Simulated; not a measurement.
# TmMg: competing structures

Method: DFT PBE, scalar-relativistic, plane waves, PAW, and for the lanthanide a 4f-in-core norm-conserving potential. Settings: cutoff 690 eV, Γ-centred meshes spaced at most about 0.3 Å⁻¹, and about 0.25 Å⁻¹ or finer for metals (2π included), Gaussian smearing. No spin polarisation.

Energies over the elements count from the elements' standard structures at the same level, with no fitted energy shifts.

These are static total energies at zero pressure. The comparison covers the computed candidates alone. For metals, differences of a few meV/atom aren't resolved.

Invented guesses and database cells were relaxed alike, and ends that match in structure were merged. ΔE counts from the first row. Coordination counts all near atoms (those within 1.25 times the shortest distance at each site; a plus sign parts nearer from farther groups). The ends were matched against large subsets of the Crystallography Open Database and the Materials Project, so a missing match doesn't prove that a structure is unreported.

| # | reached from | type and space group | atoms | Å³/atom | coordination | ΔE (meV/atom) | gap on mesh (eV) | in databases |
| --- | --- | --- | --- | --- | --- | --- | --- | --- |
| 1 | a cell as deposited in COD | caesium chloride, Pm-3m (No. 221) | 2 | 26.1 | Tm 8+6, Mg 8+6 | 0 | 0.00 | COD |
| 2 | a relaxed cell, shaken at random and relaxed again | P6_3/mmc (No. 194) | 4 | 27.3 | Tm 12, Mg 12 | 85 | 0.00 | no match |
| 3 | random cell | CuPt (L1_1), R-3m (No. 166) | 2 | 27.3 | Tm 12, Mg 12 | 89 | 0.00 | no match |
| 4 | CeMg type (P-3m1) | P-3m1 (No. 164) | 4 | 26.9 | Tm 12, Mg 12 | 95 | 0.00 | no match |
| 5 | random cell | NaTl (B32), Fd-3m (No. 227) | 4 | 26.6 | Tm 8+6, Mg 8+6 | 131 | 0.00 | no match |
| 6 | MgZr type (P-6m2) | P-6m2 (No. 187) | 2 | 26.9 | Tm 12, Mg 12 | 140 | 0.00 | no match |

The lowest: Space group Pm-3m (No. 221), cubic, a = 3.736 Å. Around Tm lie 8 Mg at 3.24 Å and 6 Tm at 3.74 Å; around Mg lie 8 Tm at 3.24 Å and 6 Mg at 3.74 Å. Its energy over the elements is −0.06 eV/atom. It is a structure that the Crystallography Open Database (COD) lists.

```yaml
crystal:
  lattice:
    - [3.73637, 0.00000, 0.00000]
    - [0.00000, 3.73637, 0.00000]
    - [0.00000, 0.00000, 3.73637]
  atoms:
    - { symbol: Tm, position: [0.50000, 0.50000, 0.50000] }
    - { symbol: Mg, position: [0.00000, 0.00000, 0.00000] }
```

The second: Space group P6_3/mmc (No. 194), hexagonal, a = 3.449 Å, c = 10.606 Å. Tm is surrounded by 6 Mg at 3.32 Å and 6 Tm at 3.45 Å; around Mg lie 6 Tm at 3.32 Å and 6 Mg at 3.45 Å. Counting all near atoms, the first has Tm 8+6, Mg 8+6 and the second has Tm 12, Mg 12. Cells relaxed within their symmetry can be saddle points.

```cif
data_structure
_symmetry_space_group_name_H-M 'P 1'
_symmetry_Int_Tables_number 1
_cell_length_a 3.4491
_cell_length_b 3.4491
_cell_length_c 10.6057
_cell_angle_alpha 90.000
_cell_angle_beta 90.000
_cell_angle_gamma 120.000
_cell_volume 109.26
loop_
_atom_site_label
_atom_site_type_symbol
_atom_site_fract_x
_atom_site_fract_y
_atom_site_fract_z
_atom_site_occupancy
Tm1 Tm 0.66667 0.33333 0.25000 1
Tm2 Tm 0.33333 0.66667 0.75000 1
Mg1 Mg 0.00000 0.00000 0.50000 1
Mg2 Mg 0.00000 0.00000 0.00000 1
```

Some candidate types were left out of the draw beforehand, so a known form may be missing.

The lanthanide is trivalent by construction, without f bands, f moments or other valences. The reference runs of the other elements, and any phases without the lanthanide, used 420 eV, which shifts energies against them by under 10 meV/atom. The lanthanide's reference is the lowest of its hcp, dhcp and fcc cells.
